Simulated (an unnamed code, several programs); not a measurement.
Na₃PS₄ (I-43m) from a database structure, relaxed with PBE in the unnamed code (plane waves, PAW): space group I-43m (No. 217), cubic; conventional cell a = 7.051 Å, 21.91 Å³ an atom. Na has 4 S at 2.88 Å; P has 4 S at 2.07 Å; S has 1 P at 2.07 Å and 3 Na at 2.88 Å. The cell was then scaled with its shape and fractional coordinates held, which makes it stiffer than a relaxed compression. No spin polarisation and no zero-point or thermal motion.

| V (Å³/atom) | E (meV/atom) |
| --- | --- |
| 20.591 | 13.65 |
| 21.248 | 3.28 |
| 21.905 | 0.00 |
| 23.220 | 10.59 |

**Question.** Pass a cubic E = c₀ + c₁u + c₂u² + c₃u³, with u = V − 21.741 Å³, through these points.

**Answer.** c₀ = 0.21, c₁ = -2.471, c₂ = 7.314, c₃ = -0.6076 (meV and Å³).

**Question.** Where is the minimum, and what bulk modulus follows?

**Answer.** dE/du = 0 at u = +0.173, so V₀ = 21.91 Å³. B = V₀ d²E/dV² = 21.91 × (2c₂ + 6c₃u) = 21.91 × 13.999 = 307 meV/Å³, and 1 meV/Å³ is 0.16022 GPa: 49 GPa. A third-order Birch-Murnaghan fit to all five points gives 21.92 Å³ and 49 GPa.

**Question.** Predict the energy and the pressure at the withheld volume, 22.563 Å³.

**Answer.** With u = +0.822: E ≈ 2.78 meV and P = −dE/dV ≈ -1.33 GPa. The run gives 2.74 meV and, from its stress, -1.32 GPa.

Cost: 5 of the runs behind this (PBE single point; inputs of 8 atoms) took 2.2 to 2.4 s of wall time each (median 2.3 s), on 2 threads of Arm Neoverse V1. Launch command: `dft run input.yaml --threads 2 --pin off --max-ram 3686MiB --backend cpu --events-out ev --progress --plain --runs-dir out`. The hosts were shared, so the times are rough. The unnamed code was a development build.
